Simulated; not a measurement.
One structure, 3 elements: CO2, SiO2, SnO2

Plane-wave DFT with scalar-relativistic PAW potentials, cutoff 420 eV, Γ-centred meshes chosen by cell and gap, Gaussian smearing with energies taken to zero width. Every cell was relaxed (cell and atoms) in a run of its own, within the symmetry of its start. Functional: PBE.

All members share space group P3_121 and the same sites; only the element on one set of sites changes (C, Si, Sn). Members needn't be the stable form of their composition. Energies over the elements, where given, are against the elements' standard states in the same functional (H₂, N₂, O₂ and halogens uncorrected, Hg as a solid). The first member:

Space group P3_121 (No. 152). a = 4.070 Å, b = 4.070 Å, c = 4.618 Å, α = 90.00°, β = 90.00°, γ = 120.00°
| atom | site | symmetry | x | y | z |
| --- | --- | --- | --- | --- | --- |
| C | 3a | .2. | 0.4653 | 0.0000 | 0.3333 |
| O | 6c | 1 | 0.3930 | 0.2843 | 0.2363 |

| compound | V (Å³/atom) | a (Å) | c (Å) | gap on mesh (eV) | energy over elements (eV/atom) |
| --- | --- | --- | --- | --- | --- |
| CO2 | 7.36 | 4.070 | 4.618 | 6.14 | -0.690 |
| SnO2 | 18.38 | 5.472 | 6.379 | 1.90 | -1.305 |

Question: Predict the member with Si.

Answer: V (Å³/atom) 13.36, a (Å) 5.020, c (Å) 5.510, gap on mesh (eV) 5.68, energy over elements (eV/atom) -2.776. Interpolating linearly in period between C and Sn would give 11.03 Å³/atom (17.4 % too small) and a gap of 4.73 eV, with -0.895 eV/atom over the elements. Over the whole series the volume grows at each step down the group; the gap narrows; binding against the elements is strongest for Si.

Timing: 7 timed runs behind this (inputs of 2 to 9 atoms) needed 1.4 to 42 s of wall time each (median 15 s), on 1 to 2 threads of various Arm Neoverse and Intel Xeon processors (where recorded). Launch command of the longest: `dft run input.yaml --threads 2 --pin off --max-ram 5120MiB --backend cpu --events-out ev --progress --plain --runs-dir out`. Some hosts were shared with other jobs. The program was a development build.
